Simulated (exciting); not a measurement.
Wanted: the native input for an exciting sodium run.

```
Task                                     : band structure
Functional                               : LDA
Potentials or basis                      : all-electron LAPW+lo, shipped species files, valence relativity iora*
rgkmax                                   : 7.8
k mesh                                   : 8 × 8 × 8
Occupations                              : fermi-dirac, width 0.05 eV
Spin                                     : no spin polarisation
outputlevel                              : normal
gmaxvr (cutoff of density and potential) : 14 1/bohr
lmaxapw (and lmaxmat)                    : 10
lmaxvr                                   : 8
nempty                                   : 16
Valence relativity                       : iora*
epsengy                                  : 1e-05 Ha
epspot                                   : 1e-05 Ha
maxscl                                   : 60
Muffin-tin radii                         : La 2.3, S 1.9 bohr
```

Crystal: LaS.

```xyz
2
Lattice="0.0000 2.9270 2.9270 2.9270 0.0000 2.9270 2.9270 2.9270 0.0000" Properties=species:S:1:pos:R:3 pbc="T T T"
La    0.0000    0.0000    0.0000
S     2.9270    2.9270    2.9270
```

These files were run (other wordings do the same):

input.xml

```xml
<input>
  <title>LaS</title>
  <structure speciespath="./" tshift="false">
    <crystal scale="1">
      <basevect>0.000000000000 5.531228366780 5.531228366780</basevect>
      <basevect>5.531228366780 0.000000000000 5.531228366780</basevect>
      <basevect>5.531228366780 5.531228366780 0.000000000000</basevect>
    </crystal>
    <species speciesfile="La.xml" rmt="2.3">
      <atom coord="0.000000000000 0.000000000000 0.000000000000"/>
    </species>
    <species speciesfile="S.xml" rmt="1.9">
      <atom coord="0.500000000000 0.500000000000 0.500000000000"/>
    </species>
  </structure>
  <groundstate do="fromscratch" ngridk="8 8 8" rgkmax="7.8" gmaxvr="14" lmaxapw="10" lmaxmat="10" lmaxvr="8" xctype="LDA_PW" stype="Fermi Dirac" swidth="0.00183747" nempty="16" ValenceRelativity="iora*" epsengy="1e-05" epspot="1e-05" maxscl="60" outputlevel="normal"/>
  <properties>
    <bandstructure>
      <plot1d>
        <path steps="80">
          <point coord="0 0 0" label="G"/>
          <point coord="0.5 0 0.5" label="X"/>
          <point coord="0.5 0.25 0.75" label="W"/>
          <point coord="0.375 0.375 0.75" label="K"/>
          <point coord="0 0 0" label="G"/>
          <point coord="0.5 0.5 0.5" label="L"/>
          <point coord="0.625 0.25 0.625" label="U"/>
          <point coord="0.5 0.25 0.75" label="W"/>
          <point coord="0.5 0.5 0.5" label="L"/>
          <point coord="0.375 0.375 0.75" label="K" breakafter="true"/>
          <point coord="0.625 0.25 0.625" label="U"/>
          <point coord="0.5 0 0.5" label="X"/>
        </path>
      </plot1d>
    </bandstructure>
  </properties>
</input>
```

Potentials or basis: all-electron LAPW+lo, shipped species files, valence relativity iora*.

Command:

```bash
$ OMP_NUM_THREADS=1 exciting_smp
```

Results of the run:

```
Band gap on the k mesh                            : none (metal or under the smearing width)
All electrons inside the program's atomic spheres : La 53.29; S 13.59 (radii La 2.3, S 1.9 bohr)
```

Caveat: the log's total energy holds no entropy term; the free energy is that total less TS from the occupations; spin-orbit coupling is left out, which moves the levels of the heavy elements.

Wall time 77 s on 1 thread of Intel(R) Xeon(R) Platinum 8488C (Sapphire Rapids), on a shared host, peak memory 0.15 GiB.
